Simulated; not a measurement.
## AlRh: the effect of target pressure

The system is AlRh.

```
Rh Al
1.0
     2.97732    0.00000    0.00000
     0.00000    2.97732    0.00000
     0.00000    0.00000    2.97732
Rh Al
1 1
Cartesian
  1.4887 1.4887 1.4887
  0.0000 0.0000 0.0000
```

The cell comes from a database or a generator and needn't be the stable form of this composition.

Alike in all runs:

| Item | Value |
| --- | --- |
| Program | unnamed code |
| Task | relaxation of cell and atoms |
| Functional | PBEsol |
| Potentials or basis | all-electron LAPW, scalar-relativistic |
| Basis error allowed | 0.001 eV/atom |
| k mesh | 9 × 9 × 9 |
| Occupations | fermi-dirac, width 0.05 eV |
| Spin | no spin polarisation |

Each run relaxes the cell or the atoms first.

Question: One run gave: relaxed volume 13.12 Å³/atom. Which target pressure did it use?
A. 30 GPa
B. 0 GPa
C. 5 GPa
D. 10 GPa
E. 20 GPa

Answer: B.

```csv
target pressure,relaxed volume (Å³/atom)
0 GPa,13.12
5 GPa,12.83
10 GPa,12.57
20 GPa,12.12
30 GPa,11.75
```

Time and hardware: 5 timed runs behind this (PBEsol cell relaxation; inputs of 2 atoms) needed 37 to 57 s of wall time each (median 48 s), on one thread of Intel Xeon at 2.5 GHz (Skylake/Cascade Lake). The hosts were shared, so the times are rough. The program was a development build.
